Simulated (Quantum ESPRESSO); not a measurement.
TaTi: equation of state with LDA

Crystal: TaTi.

```
Ta Ti
1.0
     1.63288   -2.29749    0.00000
     1.63288    2.29749    0.00000
     0.00000    0.00000    4.68413
Ta Ti
1 1
Direct
  0.00000 0.00000 0.00000
  0.50000 0.50000 0.50000
```

The cell comes from a database or a generator and needn't be the stable form of this composition.

- Program: Quantum ESPRESSO 7.5
- Task: equation of state
- Functional: LDA
- Potentials or basis: GBRV 1.5 LDA
- Cutoff: 762 eV
- Density cutoff: 6095 eV
- k mesh: 10 × 10 × 6
- Occupations: fermi-dirac, width 0.05 eV
- Spin: no spin polarisation

```json
{"Equilibrium volume": "16.53 Å³/atom (rough: see the caveat)", "Bulk modulus at fixed shape and positions": "165 GPa (rough)"}
```

Energy against volume, from the lowest point:
| volume (Å³/atom) | energy (meV/atom) |
| --- | --- |
| 16.518 | 0.00 |
| 16.870 | 3.54 |
| 17.221 | 14.11 |
| 17.573 | 31.07 |
| 17.924 | 53.81 |
| 18.276 | 81.86 |
| 18.627 | 114.72 |

All runs of the series together: 2.7 min on 2 threads of AMD EPYC 9R45 96-Core Processor (Zen 5), on a shared host.

Caveat: the minimum lies near or beyond the end of the volumes run; the cell was scaled at fixed shape and fractional positions, which overstates the stiffness of a crystal with free parameters, most of all of layers and chains. The run has no spin-orbit coupling, so splittings on Ta are missing.
